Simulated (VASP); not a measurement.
# Ti3C2 in VASP: single point with PBE

Aim: the single point of Ti3C2 with PBE.

Program: VASP 6.6.1. These are calculated values, not measurements. Logs are shortened: lines on timing, memory, paths and dates and some standing lists are left out, and cuts for length are marked.

## 1. The slab as given

The cell holds a slab with vacuum, 10 atoms: a = 3.084 Å, b = 3.084 Å, c = 29.482 Å, α = 90.00°, β = 90.00°, γ = 120.00°.

## 2. Single point, PBE

INCAR

```
ALGO = Fast
DIPOL = 0.5 0.5 0.500
EDIFF = 1E-6
ENCUT = 520
GGA = PE
IDIPOL = 3
ISIF = 2
ISMEAR = 0
LASPH = T
LCHARG = F
LDIPOL = T
LREAL = F
LWAVE = F
NBANDS = 55
NELM = 100
PREC = Accurate
SIGMA = 0.1
```

KPOINTS

```
k-points
0
Gamma
  12 12 1
```

POSCAR

```
Ti3C2
1.0
    3.0835144348      0.0000000000      0.0000000000
   -1.5417572174      2.6704018335      0.0000000000
    0.0000000000      0.0000000000     29.4819810052
C Ti
4 6
Direct
    0.3333333333      0.6666666667      0.2543926746
    0.0000000000      0.0000000000      0.4181308915
    0.6666666667      0.3333333333      0.5818691085
    0.3333333333      0.6666666667      0.7456073254
    0.0000000000      0.0000000000      0.2930226290
    0.3333333333      0.6666666667      0.3795009371
    0.6666666667      0.3333333333      0.4567608460
    0.0000000000      0.0000000000      0.5432391540
    0.3333333333      0.6666666667      0.6204990629
    0.6666666667      0.3333333333      0.7069773710
```

Potentials or basis: VASP PAW PBE potentials, release 64 (C, Ti_sv).

Launch:

```console
> cat potpaw_PBE.64/C/POTCAR potpaw_PBE.64/Ti_sv/POTCAR > POTCAR
> mpirun -np 1 vasp_std > vasp.out
```

OUTCAR:

```text
EDIFF = 1E-6
   ENCUT = 520
   GGA = PE
   ISIF = 2
   ISMEAR = 0
   LASPH = T
   LREAL = F
   NELM = 100
   PREC = Accurate

 ion  position               nearest neighbor table
   1  0.333  0.667  0.254-   5 2.11   5 2.11   5 2.11
   2  0.000  0.000  0.418-   6 2.11   6 2.11   6 2.11   7 2.11   7 2.11   7 2.11
   3  0.667  0.333  0.582-   9 2.11   9 2.11   9 2.11   8 2.11   8 2.11   8 2.11
   4  0.333  0.667  0.746-  10 2.11  10 2.11  10 2.11
   5  0.000  0.000  0.293-   1 2.11   1 2.11   1 2.11
   6  0.333  0.667  0.380-   2 2.11   2 2.11   2 2.11   7 2.89   7 2.89   7 2.89
   7  0.667  0.333  0.457-   2 2.11   2 2.11   2 2.11   6 2.89   6 2.89   6 2.89
   8  0.000  0.000  0.543-   3 2.11   3 2.11   3 2.11   9 2.89   9 2.89   9 2.89
   9  0.333  0.667  0.620-   3 2.11   3 2.11   3 2.11   8 2.89   8 2.89   8 2.89
  10  0.667  0.333  0.707-   4 2.11   4 2.11   4 2.11

  LATTYP: Found a hexagonal cell.
 ALAT       =     3.0835144348
 C/A-ratio  =     9.5611619886

  Lattice vectors:

 A1 = (   3.0835144348,   0.0000000000,   0.0000000000)
 A2 = (  -1.5417572174,   2.6704018335,   0.0000000000)
 A3 = (   0.0000000000,   0.0000000000,  29.4819810052)

Analysis of symmetry for initial positions (statically):
=====================================================================
 Subroutine PRICEL returns:
 Original cell was already a primitive cell.

 Routine SETGRP: Setting up the symmetry group for a
 hexagonal supercell.

 Subroutine GETGRP returns: Found 12 space group operations
 (whereof  6 operations were pure point group operations)
 out of a pool of 24 trial point group operations.

The static configuration has the point symmetry C_3v.
 The point group associated with its full space group is D_3d.

Analysis of symmetry for dynamics (positions and initial velocities):
=====================================================================
 Subroutine PRICEL returns:
 Original cell was already a primitive cell.

 Routine SETGRP: Setting up the symmetry group for a
 hexagonal supercell.

 Subroutine GETGRP returns: Found 12 space group operations
 (whereof  6 operations were pure point group operations)
 out of a pool of 24 trial point group operations.

The dynamic configuration has the point symmetry C_3v.
 The point group associated with its full space group is D_3d.

 Subroutine INISYM returns: Found 12 space group operations
 (whereof  6 operations are pure point group operations),
 and found     1 'primitive' translations

----------------------------------------------------------------------------------------

                                     Primitive cell

  volume of cell :     242.7612

  direct lattice vectors                    reciprocal lattice vectors
     3.083514435  0.000000000  0.000000000     0.324305276  0.187237738  0.000000000
    -1.541757217  2.670401834  0.000000000     0.000000000  0.374475477  0.000000000
     0.000000000  0.000000000 29.481981005     0.000000000  0.000000000  0.033919023

  length of vectors
     3.083514435  3.083514435 29.481981005     0.374475477  0.374475477  0.033919023

  position of ions in fractional coordinates (direct lattice)
     0.333333333  0.666666667  0.254392675
     0.000000000  0.000000000  0.418130891
     0.666666667  0.333333333  0.581869109
     0.333333333  0.666666667  0.745607325
     0.000000000  0.000000000  0.293022629
     0.333333333  0.666666667  0.379500937
     0.666666667  0.333333333  0.456760846
     0.000000000  0.000000000  0.543239154
     0.333333333  0.666666667  0.620499063
     0.666666667  0.333333333  0.706977371

  ion indices of the primitive-cell ions
   primitive index   ion index
                 1           1
                 2           2
                 3           3
                 4           4
                 5           5
                 6           6
                 7           7
                 8           8
                 9           9
                10          10

----------------------------------------------------------------------------------------

 KPOINTS: k-points

Automatic generation of k-mesh.
 Grid dimensions read from file:
 generate k-points for:   12   12    1

 Generating k-lattice:

  Cartesian coordinates                     Fractional coordinates (reciprocal lattice)
     0.027025440  0.015603145  0.000000000     0.083333333  0.000000000  0.000000000
     0.000000000  0.031206290  0.000000000     0.000000000  0.083333333  0.000000000
     0.000000000  0.000000000  0.033919023     0.000000000  0.000000000  1.000000000

  Length of vectors
     0.031206290  0.031206290  0.033919023

  Shift w.r.t. Gamma in fractional coordinates (k-lattice)
     0.000000000  0.000000000  0.000000000

 Subroutine IBZKPT returns following result:
 ===========================================

 Found     19 irreducible k-points:

 Following reciprocal coordinates:
            Coordinates               Weight
  0.000000  0.000000  0.000000      1.000000
  0.083333  0.000000  0.000000      6.000000
  0.166667  0.000000  0.000000      6.000000
  0.250000 -0.000000  0.000000      6.000000
  0.333333  0.000000  0.000000      6.000000
  0.416667  0.000000  0.000000      6.000000
[... 11 lines left out ...]
  0.333333  0.250000  0.000000     12.000000
  0.333333  0.333333  0.000000      2.000000
   k-points           NKPTS =     19   k-points in BZ     NKDIM =     19   number of bands    NBANDS=     55
   number of dos      NEDOS =    301   number of ions     NIONS =     10
   total plane-waves  NPLWV = 129024
   dimension x,y,z NGX =    24 NGY =   24 NGZ =  224
   dimension x,y,z NGXF=    48 NGYF=   48 NGZF=  448
   ions per type =               4   6
   NGX,Y,Z   is equivalent  to a cutoff of  12.94, 12.94, 12.63 a.u.
   NGXF,Y,Z  is equivalent  to a cutoff of  25.88, 25.88, 25.26 a.u.
 SYSTEM =  unknown system
   PREC   = accura    normal or accurate (medium, high low for compatibility)
   ISTART =      0    job   : 0-new  1-cont  2-samecut
   ICHARG =      2    charge: 1-file 2-atom 10-const
   ISPIN  =      1    spin polarized calculation?
   LNONCOLLINEAR =      F non collinear calculations
   LSORBIT =      F    spin-orbit coupling
   LASPH  =      T    aspherical Exc in radial PAW
   ENCUT  =  520.0 eV  38.22 Ry    6.18 a.u.   5.73  5.73 54.82*2*pi/ulx,y,z
   NELM   =    100;   NELMIN=  2; NELMDL= -5     # of ELM steps
   EDIFF  = 0.1E-05   stopping-criterion for ELM
   LREAL  =      F    real-space projection
   EDIFFG = 0.1E-04   stopping-criterion for IOM
   NSW    =      0    number of steps for IOM
   IBRION =     -1    ionic relax: 0-MD 1-quasi-New 2-CG
   NFREE  =      0    steps in history (QN), initial steepest desc. (CG)
   ISIF   =      2    stress and relaxation
   ISYM   =      2    0-nonsym 1-usesym 2-fastsym
   POTIM  = 0.5000    time-step for ionic-motion
   TEBEG  =    0.0;   TEEND  =   0.0 temperature during run
   PSTRESS=    0.0 pullay stress
   NELECT =      88.0000    total number of electrons
   NUPDOWN=      -1.0000    fix difference up-down
   EMIN   =  10.00;   EMAX   =-10.00  energy-range for DOS
   EFERMI =   0.00;   METHOD = LEGACY
   ISMEAR =     0;   SIGMA  =   0.10  broadening in eV -4-tet -1-fermi 0-gaus
   EFERMI_NEDOS =   21; number of points for ismear=-14 and -15
   IALGO  =     68    algorithm
   IMIX   =      4    mixing-type and parameters
     AMIX     =   0.40;   BMIX     =  1.00
     AMIX_MAG =   1.60;   BMIX_MAG =  1.00
  volume/ion in A,a.u.               =      24.28       163.82
  Fermi-wavevector in a.u.,A,eV,Ry     =   1.167282  2.205844 18.538596  1.362548
  Thomas-Fermi vector in A             =   2.303785
   LORBIT       =      0    0 simple, 1 ext, 2 COOP (PROOUT), +10 PAW based schemes
   GGA     = PE    functional components
   LHFCALC =     F    Hartree Fock is set to
   AEXX    =    0.0000 exact exchange contribution
   IVDW    =     0    specifies the selected vdW correction
   LEPSILON=     F    determine dielectric tensor
   LRPA    =     F    only Hartree local field effects (RPA)
 non-spin polarized calculation
 RMM-DIIS sequential band-by-band and
 Gauss-broadening in eV      SIGMA  =   0.10
  energy-cutoff  :      520.00
  volume of cell :      242.76
 maximum number of plane-waves:      6576
 NGX is ok and might be reduce to    24
   NGX = 11   NGY = 11   NGZ =109

 dipolmoment           0.000000      0.000000      0.000000 electrons x Angstroem

 number of electron      87.9999981 magnetization

 dipolmoment           0.000000      0.000000     -0.000000 electrons x Angstroem

 Free energy of the ion-electron system (eV)
  ---------------------------------------------------
  ext. energy  EPLUGINS =         0.00000000
  ---------------------------------------------------
  free energy    TOTEN  =       -82.63267148 eV

  energy without entropy =      -82.57260869  energy(sigma->0) =      -82.60264009

 E-fermi :   0.8380     XC(G=0):  -6.8273

 val. band max:        0.8277953489   @ k =   0.3333   0.2500   0.0000
 cond. band min:       0.8385224309   @ k =   0.4167   0.1667   0.0000
 fundamental gap:      0.0107270819
 Fermi energy:         0.8379692742

 k-point     1 :       0.0000    0.0000    0.0000
  band No.  band energies     occupation
      1     -55.8709      2.00000
      2     -55.8554      2.00000
      3     -55.7942      2.00000
      4     -55.7833      2.00000
      5     -55.3024      2.00000
      6     -55.3024      2.00000
[... 47 lines left out ...]
     54       2.9329      0.00000
[... 1043 lines left out ...]
     54       3.5111      0.00000
     55       3.5116      0.00000

------------------------ aborting loop because EDIFF is reached ----------------------------------------

 vacuum level on the upper side and lower side of the slab       (xc-potential included)        -0.029        -0.029

  FORCE on cell =-STRESS in cart. coord.  units (eV):
  Direction    XX          YY          ZZ          XY          YZ          ZX
  --------------------------------------------------------------------------------------
  -------------------------------------------------------------------------------------
  Total       -1.0874935     -1.0874935     -7.2957768      0.0000000      0.0000000      0.0000000
  in kB       -7.1772483     -7.1772483    -48.1507279      0.0000000      0.0000000      0.0000000
  external PRESSURE =     -20.8350749 kB  Pullay stress =       0.0000000 kB

 VOLUME and BASIS-vectors are now :
 -----------------------------------------------------------------------------
  energy-cutoff  :      520.00
  volume of cell :      242.76
      direct lattice vectors                 reciprocal lattice vectors
     3.083514435  0.000000000  0.000000000     0.324305276  0.187237738  0.000000000
    -1.541757217  2.670401834  0.000000000     0.000000000  0.374475477  0.000000000
     0.000000000  0.000000000 29.481981005     0.000000000  0.000000000  0.033919023

 POSITION                                       TOTAL-FORCE (eV/Angst)
 -----------------------------------------------------------------------------------
     -0.00000      1.78027      7.50000        -0.000000      0.000000      3.114595
      0.00000      0.00000     12.32733        -0.000000      0.000000     -0.103938
      1.54176      0.89013     17.15465         0.000000     -0.000000      0.103938
     -0.00000      1.78027     21.98198         0.000000     -0.000000     -3.114595
      0.00000      0.00000      8.63889        -0.000000      0.000000     -3.051698
     -0.00000      1.78027     11.18844         0.000000      0.000000     -0.052895
      1.54176      0.89013     13.46621         0.000000     -0.000000      0.105577
      0.00000      0.00000     16.01577         0.000000      0.000000     -0.105577
     -0.00000      1.78027     18.29354        -0.000000      0.000000      0.052895
      1.54176      0.89013     20.84309         0.000000      0.000000      3.051698
 -----------------------------------------------------------------------------------
    total drift:                                0.000000     -0.000000      0.000000

  FREE ENERGIE OF THE ION-ELECTRON SYSTEM (eV)
  ---------------------------------------------------
  free  energy   TOTEN  =       -82.6326714832 eV

  energy  without entropy=      -82.5726086905  energy(sigma->0) =      -82.60264009

 vacuum level on the upper side and lower side of the slab         7.812         7.812
```

Run time: 19 min. Hardware: 1 thread of Intel Xeon Platinum 8259CL at 2.50GHz (Skylake/Cascade Lake), shared host; peak memory 0.44 GiB.

What came out:

- Free energy: -82.6327 eV
- Largest force: 3.115 eV/Å
- Band gap on the k mesh: none (metal or under the smearing width)

Forces in eV/Å, atoms in the order of the input:
```
C    0.000  0.000  3.115
C    0.000  0.000 -0.104
C    0.000  0.000  0.104
C    0.000  0.000 -3.115
Ti   0.000  0.000 -3.052
Ti   0.000  0.000 -0.053
Ti   0.000  0.000  0.106
Ti   0.000  0.000 -0.106
Ti   0.000  0.000  0.053
Ti   0.000  0.000  3.052
```

Levels at points of the mesh, in eV from the Fermi level:
```
           k point  band 40  band 41  band 42  band 43  band 44  band 45  band 46  band 47  band 48  band 49
(0.00, 0.00, 0.00)    -0.36    -0.36    -0.36    -0.36     0.51     0.63     0.63     0.82     0.82     0.89
(0.50, 0.00, 0.00)    -0.81    -0.79    -0.39    -0.38    -0.13    -0.13     0.38     0.78     0.96     2.07
```
